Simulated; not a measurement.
A plane-wave DFT run (scalar-relativistic PAW potentials unless the input names others): input and command.

```yaml
crystal:
  lattice:
    - [0.0, 3.9587877789, 3.9587877789]
    - [3.9587877789, 0.0, 3.9587877789]
    - [3.9587877789, 3.9587877789, 0.0]
  atoms:
    - { symbol: Sr, position: [0.25, 0.25, 0.25] }
    - { symbol: Sr, position: [0.75, 0.75, 0.75] }
    - { symbol: Ni, position: [0.5, 0.5, 0.5], spin: 1.73 }
    - { symbol: Mo, position: [0.0, 0.0, 0.0] }
    - { symbol: O, position: [0.757047335, 0.242952665, 0.242952665] }
    - { symbol: O, position: [0.242952665, 0.757047335, 0.242952665] }
    - { symbol: O, position: [0.242952665, 0.757047335, 0.757047335] }
    - { symbol: O, position: [0.757047335, 0.242952665, 0.757047335] }
    - { symbol: O, position: [0.242952665, 0.242952665, 0.757047335] }
    - { symbol: O, position: [0.757047335, 0.757047335, 0.242952665] }
basis:
  ecutwfc: 420
kpoints:
  mp_grid: { grid: [0, 6, 6] }
hamiltonian:
  xc: pbe
scf:
  occupations: { method: gaussian, width: 0.02 }
  max_iter: 60
output:
  forces: true
  eigenvalues: true
  stress: true
magnetization:
  spin_polarized: true
relax:
  adjacent_minimum: "off"
  f_tol: 0.01
  max_steps: 80
  cell: { stress_tol: 0.05 }
```

```bash
dft run input.yaml --threads 1 --pin off --max-ram 2560MiB --backend cpu --events-out ev --progress --plain --runs-dir out
```

**Question.** What will the program do with this input?

**Answer.** The program refuses it, because of a mesh with a zero (kpoints.mp_grid.grid: [6, 6, 6] → [0, 6, 6]). With the sound run's settings it is accepted.

Abridged log:
```
Error: invalid value for `kpoints.mp_grid.grid`: each dimension must be in 1..=255
```